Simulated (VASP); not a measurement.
Input of a VASP 6.6.1 run:

INCAR

```
  PREC = Accurate
  ENCUT = 700
  EDIFF = 1E-7
  ISMEAR = 0
  SIGMA = 0.1
  LREAL = F
  LASPH = T
  NELM = 60
  ALGO = Normal
  ISIF = 2
  LWAVE = F
  LCHARG = F
  GGA = PS
```

Contents of KPOINTS:

```
regular mesh
0
Gamma
  12 12 6
```

POSCAR

```
GaSb
1.0
    4.3073000000      0.0000000000      0.0000000000
   -2.1536500000      3.7302300000      0.0000000000
    0.0000000000      0.0000000000      7.1061000000
Ga Sb
2 2
Direct
    0.6666700000      0.3333300000      0.5005400000
    0.3333300000      0.6666700000      0.0005400000
    0.6666700000      0.3333300000      0.8743600000
    0.3333300000      0.6666700000      0.3743600000
```

Potentials or basis: VASP PAW PBE potentials, release 64 (Ga_d, Sb).

Run with:

```bash
$ cat potpaw_PBE.64/Ga_d/POTCAR potpaw_PBE.64/Sb/POTCAR > POTCAR
$ mpirun -np 1 vasp_std > vasp.out
```

Q: What does it give for the band gap on the k mesh?

A: None (metal or under the smearing width).

Q: Estimate the largest force.

A: 0.006 eV/Å.

Q: Predict the pressure.

A: 0.0 GPa.

Forces on the atoms (eV/Å):
```
Ga   0.000  0.000 -0.006
Ga   0.000  0.000 -0.006
Sb   0.000  0.000  0.006
Sb   0.000  0.000  0.006
```

Caveat: the PAW data sets were made with another functional, which shifts forces and pressure a little; this crystal is a semiconductor, whose small gap the functional closes, so the metal is an error of the method. Spin-orbit coupling is left out, which matters for the levels of Sb.

The PBEsol single point behind this (4 atoms in its input) took 5.3 min of wall time on one MPI rank of Intel Xeon 6975P-C (Granite Rapids). The host was shared with other jobs, which can slow a run.
